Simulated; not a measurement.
**From K$_{4}$BeP$_{2}$ to K₄BeAs₂**

```
P K Be
1.0
     5.65685    0.00000    0.00000
    -2.82842    4.89897    0.00000
     0.00000   -3.26598    8.48054
P K Be
2 4 1
Direct
  0.07885 0.15770 0.23655
  0.92115 0.84230 0.76345
  0.37662 0.75324 0.12986
  0.62338 0.24676 0.87014
  0.20862 0.41724 0.62586
  0.79138 0.58276 0.37414
  0.00000 0.00000 0.00000
```

All energies were calculated with an electronic-structure code (PBEsol; 420 eV; 6×6×6 Γ-centred mesh; methfessel-paxton occupations of width 0.075 eV). Spin: none. Single points at fixed atoms.

Now every P is replaced by As on the same fractional sites, and the cell goes from 33.57 to 34.67 Å³ an atom (a = 5.718 Å, b = 5.718 Å, c = 9.186 Å, α = 108.13°, β = 90.00°, γ = 120.00°; 6×6×6 Γ-centred mesh, fermi-dirac occupations of width 0.100 eV).

What changes?

The runs give:

```json
{"quantity": "gap on the mesh (eV)", "K$_{4}$BeP$_{2}$": "0.99", "K₄BeAs₂": "0.82"}
{"quantity": "pressure (GPa)", "K$_{4}$BeP$_{2}$": "-1.2", "K₄BeAs₂": "-0.1"}
{"quantity": "formation energy (eV/atom)", "K$_{4}$BeP$_{2}$": "-0.357", "K₄BeAs₂": "-0.381"}
```

Mean Bader charges in e: P -2.17 becomes As -2.14; K +0.73 → +0.72, Be +1.42 → +1.38. As is about as electronegative as P (Pauling 2.18 against 2.19), and the charges barely move. The gap on the mesh goes from 0.99 to 0.82 eV.

Origins: K4BeP2, a database entry at a slightly scaled volume; K4BeAs2, a known structure type with other elements put in, at an estimated volume. An invented cell need not be a known compound.

Caveats: atoms and cells are not relaxed; pressure is positive in compression; a dash marks a value that doesn't apply or isn't given.

Of two timed runs behind this (inputs of 7 atoms), the shorter needed 48 s of wall time and the longer 1.9 min, on one thread (processor not recorded). The program was a development build.
